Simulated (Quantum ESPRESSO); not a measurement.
**Zn in Quantum ESPRESSO: convergence with k mesh**

Crystal: Zn.

```
Zn
1.0
     2.67000    0.00000    0.00000
    -1.33500    2.31229    0.00000
     0.00000    0.00000    4.96600
Zn
2
Direct
  0.66667 0.33333 0.75000
  0.33333 0.66667 0.25000
```

```yaml
Program: Quantum ESPRESSO 7.5
Task: single point
Functional: PBE
Potentials_or_basis: SPMS 1.0 PBE
Cutoff: 952 eV
Density_cutoff: 3810 eV
k_mesh: 2 × 2 × 1
Occupations: fermi-dirac, width 0.136 eV
Spin: no spin polarisation
```

These are the settings of the first run; the series varies k mesh, with any setting tied to it.

Hardware: 1 thread of Arm Neoverse V1, with other jobs on the host.

| k mesh | energy less the tightest run, at zero smearing (meV/atom) | SCF cycles | CPU time (s) | peak memory (GiB) |
| --- | --- | --- | --- | --- |
| 2 × 2 × 1 | 708.20 | 9 | 2.1 | 0.05 |
| 3 × 3 × 2 | 360.60 | 9 | 5.4 | 0.05 |
| 5 × 5 × 3 | 3.98 | 8 | 7.8 | 0.05 |
| 7 × 7 × 4 | -31.02 | 8 | 18 | 0.06 |
| 8 × 8 × 4 | 12.23 | 8 | 22 | 0.06 |
| 10 × 10 × 5 | -8.06 | 8 | 32 | 0.07 |
| 11 × 11 × 6 | 5.91 | 8 | 48 | 0.09 |
| 13 × 13 × 7 | -7.39 | 8 | 63 | 0.11 |
| 15 × 15 × 8 | 0.00 | 8 | 100 | 0.15 |

Not settled before the last step: the energy (to 1 meV/atom). Meshes of other sizes hit other points, so gaps and Fermi surfaces needn't settle smoothly. The tightest run that finished is the yardstick and may itself not be fully converged.
